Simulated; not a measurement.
# PdSb (SbPd-type): zero-pressure volume and bulk modulus with BLYP + D3(BJ)

An exercise on one series of results from a longer session: the logs are not shown, and one member is left open.

The COD entry's cell or inner coordinates are ideal or old and differ from later refinements, so a difference from it is no clean test against experiment.

Method: DFT BLYP + D3(BJ), scalar-relativistic, plane waves, PAW.

1 further run of the same task is left out (it didn't finish). Runs told in other sessions of the task aren't counted.

**The structure to begin with**

It takes space group P6_3/mmc (No. 194, hexagonal). Conventional cell: a = 4.060 Å, b = 4.060 Å, c = 5.611 Å, α = 90.00°, β = 90.00°, γ = 120.00°. Around Sb (site symmetry -6m2) lie 6 Pd at 2.73 Å. Pd (site symmetry -3m) has 6 Sb at 2.73 Å and 2 Pd at 2.81 Å in its first shell of neighbours.

As a file:

```
CELL_PARAMETERS angstrom
4.05952 0.00000 0.00000
-2.02976 3.51565 0.00000
0.00000 0.00000 5.61085
ATOMIC_POSITIONS crystal
Sb 0.33333 0.66667 0.25000
Sb 0.66667 0.33333 0.75000
Pd 0.00000 0.00000 0.00000
Pd 0.00000 0.00000 0.50000
```

At PBE, an earlier run found 6.37 GPa for this cell of 20.019 Å³/atom (6×6×4 mesh), no gap. The cell is compressed at this level.

The first run:

input.yaml reads:

```yaml
crystal:
  lattice:
    - [4.0595217575, 0.0, 0.0]
    - [-2.0297608787, 3.5156489692, 0.0]
    - [0.0, 0.0, 5.6108479602]
  atoms:
    - { symbol: Sb, position: [0.3333333333, 0.6666666667, 0.25] }
    - { symbol: Sb, position: [0.6666666667, 0.3333333333, 0.75] }
    - { symbol: Pd, position: [0.0, 0.0, 0.0] }
    - { symbol: Pd, position: [0.0, 0.0, 0.5] }
basis:
  ecutwfc: 420
  ecutrho_ratio: 4
kpoints:
  mp_grid: { grid: [6, 6, 4] }
hamiltonian:
  xc: blyp
  dispersion: d3bj
scf:
  occupations: { method: gaussian, width: 0.05 }
output:
  forces: true
  stress: true
  eigenvalues: true
relax:
  f_tol: 0.02
  max_steps: 40
  cell: { stress_tol: 0.2, fix: [volume] }
```

Started as:

```
dft run input.yaml --threads 4 --pin off --max-ram 8192MiB --backend cpu --events-out ev --progress --plain --runs-dir out
```

Steps of the session up to this table: At the given cell; Stepping to 20.365 Å³/atom; Stepping to 20.449 Å³/atom; Volume × 0.98 of the new zero; Volume × 1.02 of the new zero; Volume × 0.96 of the new zero; Volume × 1.04 of the new zero.

One table of the session follows, with a row left open; its other results are not shown here.

It belongs to the step «Energy and pressure against volume». 

| volume (Å³/atom) | energy (meV/atom) | pressure (GPa) |
| --- | --- | --- |
| 19.631 | 13.04 | 5.19 |
| 20.040 | 3.14 | 2.47 |
| 20.449 | 0.00 | 0.00 |
| 20.858 | ? | ? |
| 21.267 | 11.02 | -4.15 |

Q: Estimate the row for volume (Å³/atom) = 20.858 from the others.

Worked estimate for «energy (meV/atom)». A straight line through the neighbours (20.449, 0.00) and (21.267, 11.02) gives 0.00 + (11.02 − 0.00) × (20.858 − 20.449) / (21.267 − 20.449) = 5.51; a parabola fitted to 3 rows on both sides gives 2.63.

As computed: energy (meV/atom): 2.87; pressure (GPa): -2.20. In «energy (meV/atom)» the line misses by +2.64 and the parabola by -0.24.

Time and hardware: 8 of the runs behind this (inputs of 4 atoms) needed 2.7 to 4.1 s of wall time each (median 3.2 s), on 4 threads of Arm Neoverse V1. Among them: PBE fixed-volume relaxation, 3.9 s. The hosts were shared, so the times are rough. The program was a development build.
